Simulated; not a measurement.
# InS: further runs on a relaxed guess, part 4 of 4

This session takes a relaxed cell of InS and sets out to compute bands, density of states and charges, tighten the relaxation, compute its phonons and get its elastic tensor.

DFT PBE, scalar-relativistic, plane waves, PAW. The steps go on from the part before.

## Step 9: Strained cells: the elastic tensor

Input file input.yaml:

```yaml
crystal:
  lattice:
    - [4.8817836589, 0.0, 0.0]
    - [0.0, 10.6855952846, 0.0]
    - [0.0, 0.0, 3.9989932104]
  atoms:
    - { symbol: In, position: [0.1212275753, 0.1205250274, 0.0] }
    - { symbol: In, position: [0.8787724247, 0.8794749726, 0.0] }
    - { symbol: In, position: [0.6212275753, 0.3794749726, 0.5] }
    - { symbol: In, position: [0.3787724247, 0.6205250274, 0.5] }
    - { symbol: S, position: [0.9451652345, 0.3446652694, 0.0] }
    - { symbol: S, position: [0.0548347655, 0.6553347306, 0.0] }
    - { symbol: S, position: [0.4451652345, 0.1553347306, 0.5] }
    - { symbol: S, position: [0.5548347655, 0.8446652694, 0.5] }
basis:
  ecutwfc: 420
kpoints:
  mp_grid: { grid: [6, 4, 8] }
hamiltonian:
  xc: pbe
scf:
  occupations: { method: fixed }
output:
  forces: true
  stress: true
  eigenvalues: true
elastic:
  mode: relaxed_ion
  stencil: two_point
```

Run with:

```bash
$ dft run input.yaml --threads 1 --pin off --max-ram 2560MiB --backend cpu --events-out ev --progress --plain --runs-dir out
```

The log of the run:

```text
Warning: RAYON_NUM_THREADS=1 ignored (pool sized by the plan → 1); use --threads N
Engine: dft, aarch64-unknown-linux-gnu
Pseudopotentials: kind: paw
Pseudopotential: In, paw, valence charge 13, recommended cutoff 420 eV (normal), In.paw
Pseudopotential: S, paw, valence charge 6, recommended cutoff 420 eV (normal), S.paw
Functional definition: PBE
  parameter kappa = 0.804
  parameter beta = 0.06672455060314922
  exchange = pbe_x(kappa = kappa, mu = beta*pi^2/3)
  correlation = pbe_c(beta = beta)
Crystal: 8 atoms, lattice volume = 208.607 Å³
Basis set: ecut = 420 eV, 4095 PW (Γ), exchange–correlation on 72×144×54 points (8 copies of the dense FFT grid, shifted against one another)
Bands: 46, of which v1, the nominal top of the filled ones, is band 38 counted from 1 (37 counted from 0)
Symmetry: 8 space group operations
Space group: Pnnm (ITA 58), of the structure as read, at distance tolerance 5.9e-5 Å
k-points: 60 of 192
Non-local potential: In, projectors of the file, l = 0: 2, l = 1: 2, l = 2: 2, l = 3: 2
Non-local potential: S, projectors of the file, l = 0: 2, l = 1: 2, l = 2: 2
PAW form: soft (Blöchl's): semilocal exchange-correlation on the pseudo side does not see the compensation charge
PAW one-centre angular grid: In, 590 points (default); XC on 64 Gauss nodes
PAW one-centre angular grid: S, 110 points (default); XC on 64 Gauss nodes
Initial density: superposition of atomic densities (neutral atoms: chi_scale 0, normalization atom), corrected by the library's trained network
Initial wavefunctions: pseudopotential atomic-orbital guess
Functional: x = pbe(κ = 0.804, μ = 0.2195149727645171), c = pbe(β = 0.06672455060314922)
SCF iter   1: F=—  HF=-26003.743991 eV  |F-HF|=—  |Δ(HF+E_count)|=         —  Δρ=1.64e-3  dr2=1.10e-2  ethr=1.77e-3  ⟨swp⟩=5.0  Hψ=9759  notcnv=0  defer=337
preconditioner: auto → Resta (q_TF=auto, 2.306 Å⁻¹)  ε∞=3.9  [insulator: Δε(μ)=1.485 eV  Ē_g=13.260 eV  n_scr=42 (ndim 8)  ℏωp=22.4 eV  f_vac=0.001  ε∞_Penn≈3.9]
SCF iter   2: F=—  HF=-26003.741563 eV  |F-HF|=—  |Δ(HF+E_count)|=   2.43e-3  Δρ=6.95e-4  dr2=1.23e-3  ethr=1.45e-5  ⟨swp⟩=3.3  Hψ=5738  notcnv=0  defer=360
SCF iter   3: F=—  HF=-26003.741842 eV  |F-HF|=—  |Δ(HF+E_count)|=   2.79e-4  Δρ=2.51e-4  dr2=1.45e-4  ethr=1.61e-6  ⟨swp⟩=2.0  Hψ=3591  notcnv=0  defer=360
SCF iter   4: F=—  HF=-26003.741957 eV  |F-HF|=—  |Δ(HF+E_count)|=   1.15e-4  Δρ=5.97e-5  dr2=9.82e-6  ethr=1.90e-7  ⟨swp⟩=2.5  Hψ=4185  notcnv=0  defer=326
SCF iter   5: F=—  HF=-26003.742079 eV  |F-HF|=—  |Δ(HF+E_count)|=   1.22e-4  Δρ=1.98e-5  dr2=8.83e-7  ethr=1.29e-8  ⟨swp⟩=2.3  Hψ=4767  notcnv=0  defer=207
SCF iter   6: F=—  HF=-26003.742189 eV  |F-HF|=—  |Δ(HF+E_count)|=   1.10e-4  Δρ=3.88e-6  dr2=3.74e-8  ethr=1.16e-9  ⟨swp⟩=2.5  Hψ=4319  notcnv=0  defer=167
SCF iter   7: F=—  HF=-26003.742189 eV  |F-HF|=—  |Δ(HF+E_count)|=   5.64e-8  Δρ=1.27e-6  dr2=3.67e-9  ethr=4.93e-11  ⟨swp⟩=2.0  Hψ=4879  notcnv=0  defer=167
SCF iter   8: F=—  HF=-26003.742189 eV  |F-HF|=—  |Δ(HF+E_count)|=   2.13e-9  Δρ=3.07e-7  dr2=2.83e-10  ethr=4.83e-12  ⟨swp⟩=2.0  Hψ=4879  notcnv=0  defer=167
SCF iter   9: F=—  HF=-26003.742189 eV  |F-HF|=—  |Δ(HF+E_count)|=  3.42e-10  Δρ=7.00e-8  dr2=1.33e-11  ethr=3.73e-13 (applied; sched 1.00e-12)  ⟨swp⟩=2.0  Hψ=3603  notcnv=0  defer=167
SCF iter  10: F=—  HF=-26003.742189 eV  |F-HF|=—  |Δ(HF+E_count)|=  7.28e-12  Δρ=2.00e-8  dr2=1.18e-12  ethr=1.75e-14 (applied; sched 1.00e-12)  ⟨swp⟩=2.4  Hψ=4103  notcnv=0  defer=167
SCF iter  11: F=—  HF=-26003.742189 eV  |F-HF|=—  |Δ(HF+E_count)|=  3.64e-12  Δρ=5.79e-9  dr2=1.29e-13  ethr=1.55e-15 (applied; sched 1.00e-12)  ⟨swp⟩=3.0  Hψ=4879  notcnv=0  defer=167
SCF iter  12: F=-26003.742189 eV  HF=-26003.742189 eV  |F-HF|=7.28e-12  |Δ(HF+E_count)|=  1.09e-11  Δρ=1.85e-9  dr2=9.87e-15  ethr=1.00e-12  ⟨swp⟩=11.5  Hψ=13089  notcnv=0
SCF 1 converged in 12 iterations: F = -26003.742189 eV  dr2 = 9.87e-15
relax step   1: F+E_penalty+E_count = -26003.74218868 eV  Δ(F+E_penalty+E_count) = +0.000e0 eV  max|allowed force component| = 1.581e-4 eV/Å  Δτ_max = 0.0000 Å  (12 SCF iters, accepted)
Initial density: handed on by an earlier stage of this run
Initial wavefunctions: pseudopotential atomic-orbital guess (no wavefunctions were taken with the density)
iter 1 solved again at ethr=6.44e-7 eV; its pass at ethr=3.10e-3 eV (dr2=4.89e-4 eV) is discarded
SCF iter   1: F=—  HF=-26003.742158 eV  |F-HF|=—  |Δ(HF+E_count)|=         —  Δρ=4.59e-4  dr2=4.63e-4  ethr=6.44e-7  ⟨swp⟩=2.5  Hψ=15457  notcnv=0  defer=360
preconditioner: auto → Resta (q_TF=auto, 2.306 Å⁻¹)  ε∞=3.9  [insulator: Δε(μ)=1.499 eV  Ē_g=13.254 eV  n_scr=42 (ndim 8)  ℏωp=22.4 eV  f_vac=0.001  ε∞_Penn≈3.9]
SCF iter   2: F=—  HF=-26003.741981 eV  |F-HF|=—  |Δ(HF+E_count)|=   1.77e-4  Δρ=1.38e-4  dr2=4.79e-5  ethr=6.09e-7  ⟨swp⟩=2.0  Hψ=3939  notcnv=0  defer=359
SCF iter   3: F=—  HF=-26003.742078 eV  |F-HF|=—  |Δ(HF+E_count)|=   9.70e-5  Δρ=1.27e-5  dr2=4.20e-7  ethr=6.30e-8  ⟨swp⟩=2.0  Hψ=4876  notcnv=0  defer=276
SCF iter   4: F=—  HF=-26003.742189 eV  |F-HF|=—  |Δ(HF+E_count)|=   1.11e-4  Δρ=3.74e-6  dr2=4.49e-8  ethr=5.52e-10  ⟨swp⟩=2.0  Hψ=4876  notcnv=0  defer=200
SCF iter   5: F=—  HF=-26003.742189 eV  |F-HF|=—  |Δ(HF+E_count)|=   2.69e-8  Δρ=1.27e-6  dr2=4.58e-9  ethr=5.90e-11  ⟨swp⟩=2.0  Hψ=4261  notcnv=0  defer=201
SCF iter   6: F=—  HF=-26003.742189 eV  |F-HF|=—  |Δ(HF+E_count)|=   1.63e-9  Δρ=4.33e-7  dr2=5.85e-10  ethr=6.03e-12  ⟨swp⟩=2.0  Hψ=4862  notcnv=0  defer=201
SCF iter   7: F=—  HF=-26003.742189 eV  |F-HF|=—  |Δ(HF+E_count)|=  3.57e-10  Δρ=1.31e-7  dr2=8.01e-11  ethr=7.69e-13 (applied; sched 1.00e-12)  ⟨swp⟩=2.0  Hψ=4609  notcnv=0  defer=201
SCF iter   8: F=—  HF=-26003.742189 eV  |F-HF|=—  |Δ(HF+E_count)|=  5.09e-11  Δρ=2.98e-8  dr2=3.43e-12  ethr=1.05e-13 (applied; sched 1.00e-12)  ⟨swp⟩=3.0  Hψ=4817  notcnv=0  defer=201
SCF iter   9: F=—  HF=-26003.742189 eV  |F-HF|=—  |Δ(HF+E_count)|=    0.00e0  Δρ=1.05e-8  dr2=3.12e-13  ethr=4.51e-15 (applied; sched 1.00e-12)  ⟨swp⟩=3.0  Hψ=4860  notcnv=0  defer=201
SCF iter  10: F=-26003.742189 eV  HF=-26003.742189 eV  |F-HF|=7.28e-12  |Δ(HF+E_count)|=  7.28e-12  Δρ=2.09e-9  dr2=1.11e-14  ethr=1.00e-12  ⟨swp⟩=4.0  Hψ=8400  notcnv=0
SCF 2 converged in 10 iterations: F = -26003.742189 eV  dr2 = 1.11e-14
relax step   2: F+E_penalty+E_count = -26003.74218863 eV  Δ(F+E_penalty+E_count) = +4.502e-8 eV  max|allowed force component| = 4.661e-4 eV/Å  Δτ_max = 0.0001 Å  (10 SCF iters, rejected (line search))
Initial wavefunctions: those handed on with the density
iter 1 solved again at ethr=6.76e-11 eV; its pass at ethr=3.10e-3 eV (dr2=5.14e-8 eV) is discarded
SCF iter   1: F=—  HF=-26003.742076 eV  |F-HF|=—  |Δ(HF+E_count)|=         —  Δρ=6.94e-6  dr2=5.46e-8  ethr=6.76e-11  ⟨swp⟩=3.1  Hψ=12466  notcnv=0  defer=165
preconditioner: auto → Resta (q_TF=auto, 2.306 Å⁻¹)  ε∞=3.9  [insulator: Δε(μ)=1.500 eV  Ē_g=13.252 eV  n_scr=42 (ndim 8)  ℏωp=22.4 eV  f_vac=0.001  ε∞_Penn≈3.9]
SCF iter   2: F=—  HF=-26003.742189 eV  |F-HF|=—  |Δ(HF+E_count)|=   1.13e-4  Δρ=3.08e-6  dr2=1.08e-8  ethr=6.76e-11  ⟨swp⟩=2.0  Hψ=4876  notcnv=0  defer=165
SCF iter   3: F=—  HF=-26003.742189 eV  |F-HF|=—  |Δ(HF+E_count)|=  2.58e-10  Δρ=8.07e-7  dr2=1.19e-9  ethr=1.43e-11  ⟨swp⟩=2.9  Hψ=4904  notcnv=0  defer=165
SCF iter   4: F=—  HF=-26003.742189 eV  |F-HF|=—  |Δ(HF+E_count)|=  1.67e-10  Δρ=1.54e-7  dr2=6.85e-11  ethr=1.57e-12  ⟨swp⟩=2.4  Hψ=3507  notcnv=0  defer=165
SCF iter   5: F=—  HF=-26003.742189 eV  |F-HF|=—  |Δ(HF+E_count)|=  4.00e-11  Δρ=5.00e-8  dr2=6.78e-12  ethr=9.01e-14 (applied; sched 1.00e-12)  ⟨swp⟩=2.8  Hψ=4613  notcnv=0  defer=165
SCF iter   6: F=—  HF=-26003.742189 eV  |F-HF|=—  |Δ(HF+E_count)|=    0.00e0  Δρ=1.43e-8  dr2=5.98e-13  ethr=8.92e-15 (applied; sched 1.00e-12)  ⟨swp⟩=3.0  Hψ=4877  notcnv=0  defer=165
SCF iter   7: F=-26003.742189 eV  HF=-26003.742189 eV  |F-HF|=0.00e0  |Δ(HF+E_count)|=  3.64e-12  Δρ=3.52e-9  dr2=3.14e-14  ethr=1.00e-12  ⟨swp⟩=4.2  Hψ=8496  notcnv=0
SCF 3 converged in 7 iterations: F = -26003.742189 eV  dr2 = 3.14e-14
relax step   3: F+E_penalty+E_count = -26003.74218869 eV  Δ(F+E_penalty+E_count) = -1.301e-8 eV  max|allowed force component| = 6.789e-5 eV/Å  Δτ_max = 0.0000 Å  (7 SCF iters, accepted)
[... from here on, the SCF cycles and remarks between the steps are left out ...]
relax step   4: F+E_penalty+E_count = -26003.74218869 eV  Δ(F+E_penalty+E_count) = -1.186e-9 eV  max|allowed force component| = 2.249e-5 eV/Å  Δτ_max = 0.0000 Å  (7 SCF iters, accepted)
relax step   1: F+E_penalty+E_count = -26003.74204041 eV  Δ(F+E_penalty+E_count) = +0.000e0 eV  max|allowed force component| = 1.364e-2 eV/Å  Δτ_max = 0.0000 Å  (11 SCF iters, accepted)
relax step   2: F+E_penalty+E_count = -26003.74213838 eV  Δ(F+E_penalty+E_count) = -9.796e-5 eV  max|allowed force component| = 5.692e-3 eV/Å  Δτ_max = 0.0037 Å  (9 SCF iters, accepted)
relax step   3: F+E_penalty+E_count = -26003.74215609 eV  Δ(F+E_penalty+E_count) = -1.771e-5 eV  max|allowed force component| = 2.110e-3 eV/Å  Δτ_max = 0.0014 Å  (8 SCF iters, accepted)
relax step   4: F+E_penalty+E_count = -26003.74215772 eV  Δ(F+E_penalty+E_count) = -1.634e-6 eV  max|allowed force component| = 6.429e-4 eV/Å  Δτ_max = 0.0004 Å  (8 SCF iters, accepted)
relax step   5: F+E_penalty+E_count = -26003.74215782 eV  Δ(F+E_penalty+E_count) = -1.021e-7 eV  max|allowed force component| = 1.072e-5 eV/Å  Δτ_max = 0.0001 Å  (7 SCF iters, accepted)
relax step   1: F+E_penalty+E_count = -26003.74204058 eV  Δ(F+E_penalty+E_count) = +0.000e0 eV  max|allowed force component| = 1.354e-2 eV/Å  Δτ_max = 0.0000 Å  (11 SCF iters, accepted)
relax step   2: F+E_penalty+E_count = -26003.74215656 eV  Δ(F+E_penalty+E_count) = -1.160e-4 eV  max|allowed force component| = 9.018e-4 eV/Å  Δτ_max = 0.0046 Å  (9 SCF iters, accepted)
relax step   3: F+E_penalty+E_count = -26003.74215726 eV  Δ(F+E_penalty+E_count) = -7.022e-7 eV  max|allowed force component| = 8.014e-4 eV/Å  Δτ_max = 0.0008 Å  (9 SCF iters, accepted)
relax step   4: F+E_penalty+E_count = -26003.74215756 eV  Δ(F+E_penalty+E_count) = -2.938e-7 eV  max|allowed force component| = 1.790e-4 eV/Å  Δτ_max = 0.0003 Å  (8 SCF iters, accepted)
SCF iter   1: F=—  HF=-26003.742043 eV  |F-HF|=—  |Δ(HF+E_count)|=         —  Δρ=2.81e-6  dr2=1.01e-8  ethr=1.60e-10  ⟨swp⟩=5.0  Hψ=10076  notcnv=0  defer=225
SCF iter   2: F=—  HF=-26003.742158 eV  |F-HF|=—  |Δ(HF+E_count)|=   1.15e-4  Δρ=1.47e-6  dr2=2.60e-9  ethr=1.32e-11  ⟨swp⟩=2.0  Hψ=5520  notcnv=0  defer=225
SCF iter   3: F=—  HF=-26003.742158 eV  |F-HF|=—  |Δ(HF+E_count)|=  2.15e-10  Δρ=6.06e-7  dr2=4.40e-10  ethr=3.42e-12  ⟨swp⟩=2.4  Hψ=3325  notcnv=0  defer=225
SCF iter   4: F=—  HF=-26003.742158 eV  |F-HF|=—  |Δ(HF+E_count)|=  2.18e-11  Δρ=7.29e-8  dr2=1.06e-11  ethr=5.78e-13 (applied; sched 1.00e-12)  ⟨swp⟩=2.4  Hψ=3507  notcnv=0  defer=225
SCF iter   5: F=—  HF=-26003.742158 eV  |F-HF|=—  |Δ(HF+E_count)|=  3.64e-12  Δρ=2.60e-8  dr2=1.27e-12  ethr=1.39e-14 (applied; sched 1.00e-12)  ⟨swp⟩=2.8  Hψ=4677  notcnv=0  defer=225
SCF iter   6: F=-26003.742158 eV  HF=-26003.742158 eV  |F-HF|=3.64e-12  |Δ(HF+E_count)|=  7.28e-12  Δρ=7.15e-9  dr2=9.66e-14  ethr=1.00e-12  ⟨swp⟩=3.0  Hψ=10018  notcnv=0
SCF 16 converged in 6 iterations: F = -26003.742158 eV  dr2 = 9.66e-14
relax step   5: F+E_penalty+E_count = -26003.74215756 eV  Δ(F+E_penalty+E_count) = +2.878e-9 eV  max|allowed force component| = 2.051e-4 eV/Å  Δτ_max = 0.0001 Å  (6 SCF iters, rejected (line search))
Step cancelled. What follows is not a result of the run: it is the report of the last solve that finished, which converged after 6 SCF iterations.
Free energy (F): -26003.742158 eV
Harris-Foulkes:  -26003.742158 eV  (|F-HF|=3.64e-12)
Internal energy: -26003.742158 eV  (E = F + TS)
E sigma→0 (E₀):  -26003.742158 eV
Fermi energy:    6.023555 eV
--- Per-component energies (eV) ---
  E_band       = -260.728346
  E_kinetic    = 1394.027152
  E_local      = -5808.710846  (includes V_loc(G=0)·N_el)
  E_nonlocal   = 1584.406936
  E_hartree    = 2274.365503
  E_xc         = -1246.507578
  E_vxc        = -742.753278  (∫ρ·V_xc dr)
  E_paw        = -19023.060627  (= ΣΔE_a)
  E_vpaw       = -1236.429420  (= ΣTr[D̂ρ^β])
  E_aug_tail   = 0.000109  (compensation charges beyond the density's cutoff)
  E_ewald      = -5178.262807
  E_smearing   = -0.000000  (= −TS)
  E_closure    = -0.000000  (closes the sum)
  Σ components = -26003.742158   (vs F -26003.742158, Δ=0.00e0)
--- Forces (eV/Å), atoms counted from 1 ---
  atom   1  In    -0.00005714    -0.00000541    -0.00000000
  atom   2  In     0.00005714     0.00000541     0.00000000
  atom   3  In    -0.00005714     0.00000541    -0.00000000
  atom   4  In     0.00005714    -0.00000541     0.00000000
  atom   5  S      0.00006042    -0.00020512     0.00000000
  atom   6  S     -0.00006042     0.00020512    -0.00000000
  atom   7  S      0.00006042     0.00020512     0.00000000
  atom   8  S     -0.00006042    -0.00020512    -0.00000000
  max |Σ_I F_I| component: 0.00e0 eV/Å
End of that report.
Error: SIGTERM received: cancelled by the caller after 5 completed ionic steps
```

Wall time 11 min (1 thread of Arm Neoverse V1, shared host).

The run hit its time limit, so its numbers aren't used.

## Step 10: Summary of results

The summary covers parts 1 to 4.

| quantity | value |
| --- | --- |
| gap | 1.50 eV, indirect on the path |
| Bader charges | In +0.89, S -0.89 e |

**Reading.** The gap is 1.50 eV, with the valence top between Γ and X and the conduction bottom between Y and Γ on the path. Of the projected weight, the top eV of the valence band is S 3p (70 %), and the lowest eV of the conduction band In 5s (43 %) and S 3p (30 %). Bader charges of up to 0.9 e point to polar bonding.

Spin-orbit coupling is left out, though the cell holds In; it can move the gap.
